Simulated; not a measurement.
## BP: strain and displacement

```
CELL_PARAMETERS angstrom
0.00000 2.26900 2.26900
2.26900 0.00000 2.26900
2.26900 2.26900 0.00000
ATOMIC_POSITIONS crystal
B 0.00000 0.00000 0.00000
P 0.75000 0.75000 0.75000
```

Atoms are numbered in the order listed.

The geometry is COD entry 9008835, unchecked; take it as a test cell.

Computed with DFT, LDA, all-electron PAW with datasets made for the crystal, scalar-relativistic.

Settings: a Γ-centred 15×15×15 k mesh, Fermi–Dirac smearing of 0.05 eV, cutoff 280 eV (chosen by the program for this cell), no spin polarisation.

The unchanged cell is at -5.25 GPa.

Semilocal functionals give too small gaps.

x, y and z are the Cartesian axes of the cell as listed; fractional coordinates follow a strain, and an engineering shear is twice the off-diagonal strain component.

Vzz stands for the principal value of largest size of the field-gradient tensor, whatever its axis.

**Question.** With this change (equal xy, yz and zx engineering shear strains of -3 %), what becomes of the energy and stress and forces and field gradients and gap?

**Answer.** Energy change +20 meV/atom; stress change (xx, yy, zz, yz, xz, xy) 0.60, 0.60, 0.60, 6.35, 6.35, 6.35 GPa, compression positive; change of the force on B1 (0.259, 0.259, 0.259) eV/Å; Vzz in 10²¹ V/m²: B1 0 → -0.33 (η = 0.00), P2 0 → -1.54 (η = 0.00); gap on the k mesh 1.19 → 1.07 eV.

With equal xy, yz and zx engineering shear strains of -1 %: energy change +2 meV/atom; stress change (xx, yy, zz, yz, xz, xy) 0.06, 0.06, 0.06, 2.04, 2.04, 2.04 GPa, compression positive; change of the force on B1 (0.074, 0.074, 0.074) eV/Å; Vzz in 10²¹ V/m²: B1 0 → -0.11 (η = 0.00), P2 0 → -0.50 (η = 0.00); gap on the k mesh 1.19 → 1.16 eV.

With equal xy, yz and zx engineering shear strains of +2 %: energy change +8 meV/atom; stress change (xx, yy, zz, yz, xz, xy) 0.25, 0.25, 0.25, -3.88, -3.88, -3.88 GPa, compression positive; change of the force on B1 (-0.115, -0.115, -0.115) eV/Å; Vzz in 10²¹ V/m²: B1 0 → 0.22 (η = 0.00), P2 0 → 0.95 (η = 0.00); gap on the k mesh 1.19 → 1.14 eV.

With equal xy, yz and zx engineering shear strains of -2 %: energy change +9 meV/atom; stress change (xx, yy, zz, yz, xz, xy) 0.26, 0.26, 0.26, 4.15, 4.15, 4.15 GPa, compression positive; change of the force on B1 (0.160, 0.160, 0.160) eV/Å; Vzz in 10²¹ V/m²: B1 0 → -0.22 (η = 0.00), P2 0 → -1.01 (η = 0.00); gap on the k mesh 1.19 → 1.13 eV.

With equal xy, yz and zx engineering shear strains of +1 %: energy change +2 meV/atom; stress change (xx, yy, zz, yz, xz, xy) 0.06, 0.06, 0.06, -1.97, -1.97, -1.97 GPa, compression positive; change of the force on B1 (-0.063, -0.063, -0.063) eV/Å; Vzz in 10²¹ V/m²: B1 0 → 0.11 (η = 0.00), P2 0 → 0.48 (η = 0.00); gap on the k mesh 1.19 → 1.17 eV.

**Question.** With this change (equal xy, yz and zx engineering shear strains of +3 %), what becomes of the energy and stress and forces and field gradients and gap?

**Answer.** Energy change +19 meV/atom; stress change (xx, yy, zz, yz, xz, xy) 0.55, 0.55, 0.55, -5.73, -5.73, -5.73 GPa, compression positive; change of the force on B1 (-0.158, -0.158, -0.158) eV/Å; Vzz in 10²¹ V/m²: B1 0 → 0.33 (η = 0.00), P2 0 → 1.41 (η = 0.00); gap on the k mesh 1.19 → 1.07 eV.

Timing: 7 timed runs behind this (inputs of 2 atoms) needed 13 to 29 s of wall time each (median 22 s), on one thread of Arm Neoverse V1 or Arm Neoverse V2. Launch command: `dft run input.yaml --threads 1 --pin off --max-ram 3072MiB --backend cpu --events-out ev --progress --plain --runs-dir out`. The hosts were shared, so the times are rough. The program was a development build.
